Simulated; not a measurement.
Here is a calculation.

Contents of input.yaml:

```yaml
crystal:
  lattice:
    - [4.9033745779, 0.0, 0.0]
    - [0.0, 4.9033745779, 0.0]
    - [0.0, 0.0, 4.9033745779]
  atoms:
    - { symbol: Ir, position: [0.0, 0.0, 0.0] }
    - { symbol: Ir, position: [0.0, 0.5, 0.5] }
    - { symbol: Ir, position: [0.5, 0.0, 0.5] }
    - { symbol: Ir, position: [0.5, 0.5, 0.0] }
    - { symbol: O, position: [0.34986536, 0.34986536, 0.34986536] }
    - { symbol: O, position: [0.65013464, 0.84986536, 0.15013464] }
    - { symbol: O, position: [0.15013464, 0.65013464, 0.84986536] }
    - { symbol: O, position: [0.84986536, 0.15013464, 0.65013464] }
    - { symbol: O, position: [0.65013464, 0.65013464, 0.65013464] }
    - { symbol: O, position: [0.34986536, 0.15013464, 0.84986536] }
    - { symbol: O, position: [0.84986536, 0.34986536, 0.15013464] }
    - { symbol: O, position: [0.15013464, 0.84986536, 0.34986536] }
hamiltonian:
  xc: blyp
  pseudopotentials: { kind: paw }
kpoints:
  mp_grid: { grid: [6, 6, 6] }
scf:
  occupations: { method: fermi_dirac, width: 0.05 }
output:
  forces: true
  stress: true
  eigenvalues: true
relax:
  f_tol: 0.01
  max_steps: 40
  cell: { stress_tol: 0.05 }
```

Potentials or basis: built-in PAW.

The run is started by

```bash
$ dft run input.yaml --threads 4 --pin off --max-ram 11264MiB --backend cpu --events-out ev --progress --plain --runs-dir out
```

Task: Predict the relaxed cell.

Result: a = 4.986 Å, b = 4.986 Å, c = 4.986 Å, α = 90.00°, β = 90.00°, γ = 90.00°.

Task: What does it give for the relaxed volume?

Result: 10.33 Å³/atom.

The path:
| step | energy change (eV) | largest force (eV/Å) | volume (Å³) |
| --- | --- | --- | --- |
| 1 | 0.0000 | 0.0225 | 117.89 |
| 2 | -0.2167 | 0.0381 | 123.72 |
| 3 | -0.2182 | 0.0019 | 123.65 |
| 4 | -0.2644 | 0.0018 | 123.65 |
| 5 | -0.2634 | 0.0003 | 123.89 |
| 6 | -0.2633 | 0.0000 | 123.92 |
| 7 | -0.2644 | 0.0000 | 123.92 |

Caveat: the plane-wave basis is chosen anew once the cell has moved, so the energies of steps on either side of that aren't comparable; the pressure holds a Pulay correction of +1.0 GPa for the finite cutoff; the PAW data sets come from PBE, with cores solved anew for the run's functional, which leaves a small shift of forces and pressure. Spin-orbit coupling is left out, which matters for the levels of Ir.

A run of the BLYP cell relaxation behind this (12 atoms in its input) took 26 s on 4 threads of Arm Neoverse V1, with a peak memory of 0.59 GiB. The host was shared, and the program was a development build.
